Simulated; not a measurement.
# GaP: a line through a two-coordinate scan

An exercise on one series of results from a longer session: the logs are not shown, and one member is left open.

Program: an electronic-structure code. Level of theory: DFT LDA, scalar-relativistic, plane waves, PAW. These are calculated values, not measurements.

17 further runs of the same task are left out: 17 set aside as unsound or not needed.

## The system as given

It takes space group R-3m (No. 166, trigonal). The conventional cell has a = 3.795 Å, b = 3.795 Å, c = 18.901 Å, α = 90.00°, β = 90.00°, γ = 120.00°. Ga (site symmetry 3m) is surrounded by 3 P at 2.35 Å and 1 Ga at 2.42 Å. P (site symmetry 3m) is surrounded by 1 P at 2.19 Å and 3 Ga at 2.35 Å.

As a file:

```cif
data_structure
_symmetry_space_group_name_H-M 'P 1'
_symmetry_Int_Tables_number 1
_cell_length_a 6.6705
_cell_length_b 6.6705
_cell_length_c 6.6705
_cell_angle_alpha 33.049
_cell_angle_beta 33.049
_cell_angle_gamma 33.049
_cell_volume 78.56
loop_
_atom_site_label
_atom_site_type_symbol
_atom_site_fract_x
_atom_site_fract_y
_atom_site_fract_z
_atom_site_occupancy
Ga1 Ga 0.43598 0.43598 0.43598 1
Ga2 Ga 0.56402 0.56402 0.56402 1
P1 P 0.05804 0.05804 0.05804 1
P2 P 0.94196 0.94196 0.94196 1
```

It goes back to an entry of the Materials Project, which need not be the stable form.

This cell was relaxed beforehand with the same method: volume 19.64 Å³/atom, gap on the mesh 0.74 eV.

## What is varied

The energy is mapped over two homogeneous strains (x along [1 0 0], y along [1 2 0], z along [0 0 1] of the conventional cell).

- strain +e along x and -e along y: 7 values from −7.00 to 7.00 %
- strain +e along z and -e/2 along x and y: 7 values from −15 to 15 %

Nothing else is relaxed (fractional coordinates fixed). Energies count from the relaxed crystal. Points are written as (first, second).

Set-up of the first run:

input.yaml reads:

```yaml
crystal:
  lattice:
    - [1.9953549584, 1.203063766, 5.3554173799]
    - [-1.9953549584, 1.203063766, 5.3554173799]
    - [0.0, -2.4061275321, 5.3554173799]
  atoms:
    - { symbol: Ga, position: [0.4359784395, 0.4359784395, 0.4359784395] }
    - { symbol: Ga, position: [0.5640215605, 0.5640215605, 0.5640215605] }
    - { symbol: P, position: [0.0580350955, 0.0580350955, 0.0580350955] }
    - { symbol: P, position: [0.9419649045, 0.9419649045, 0.9419649045] }
basis:
  ecutwfc: 420
kpoints:
  mp_grid: { grid: [9, 9, 9] }
hamiltonian:
  xc: lda
  pseudopotentials: { kind: paw, paw: { folder: soft_1 } }
scf:
  occupations: { method: gaussian, width: 0.05 }
output:
  forces: true
  stress: true
  eigenvalues: true
  write_density: true
  write_potential: true
  elf: true
  volumetric_format: npy
```

On the command line:

```sh
dft run input.yaml --threads 1 --pin off --max-ram 2048MiB --backend cpu --events-out ev --progress --plain --runs-dir out
```

Steps of the session up to this table: Point (−2.33 %, −15 %); Point (−2.33 %, −10 %); Point (−2.33 %, −5 %); Point (−2.33 %, 5 %); Grid point (−2.33 %, 10 %); The run at (−2.33 %, 15 %).

One table of the session follows, with a row left open; its other results are not shown here.

```
strain +e along z and -e/2 along x and y (%)  energy (meV/atom)  slope (meV/atom per %)  pressure (GPa)  band gap on the k-mesh (eV)  largest force on an atom (eV/Å)
                                         −15                613                     −95            13.8                         0.00                              7.4
                                         −10                247                     −53             6.0                         0.00                              3.6
                                          −5                 62                     −22             1.8                         0.42                              1.4
                                           0                 10                       0             0.2                         0.59                              0.3
                                           5                  ?                       ?               ?                            ?                                ?
                                          10                181                      31             2.6                         0.00                              1.2
                                          15                351                      38             6.0                         0.00                              1.4
```

**Question.** Estimate the row for strain +e along z and -e/2 along x and y (%) = 5.

Worked estimate for «energy (meV/atom)». A straight line through the neighbours (0, 10) and (10, 181) gives 10 + (181 − 10) × (5 − 0) / (10 − 0) = 96; a parabola fitted to 4 rows on both sides gives 58.

The run gave: energy (meV/atom): 57; slope (meV/atom per %): 18; pressure (GPa): 0.6; band gap on the k-mesh (eV): 0.26; largest force on an atom (eV/Å): 0.8. In «energy (meV/atom)» the line misses by +39 and the parabola by +1.

Energies count from the relaxed crystal. Rows without a step come from runs not printed here or follow by symmetry. Slopes come from the forces (and the stress, where the cell changes), not from differences of energies.

To keep in mind: A rigid map gives upper bounds: relaxing the other coordinates can only lower a point. Warnings in the runs' records: pseudo functional mismatch.

Run times: 8 timed runs behind this (inputs of 4 atoms) needed 18 s to 15 min of wall time each (median 22 s), on one thread of Intel Xeon Platinum 8259CL (Skylake/Cascade Lake). For example: LDA single point (6 runs), 18 to 24 s each; LDA cell relaxation, 39 s. This isn't a like-for-like benchmark. The hosts were shared, and the program was a development build.
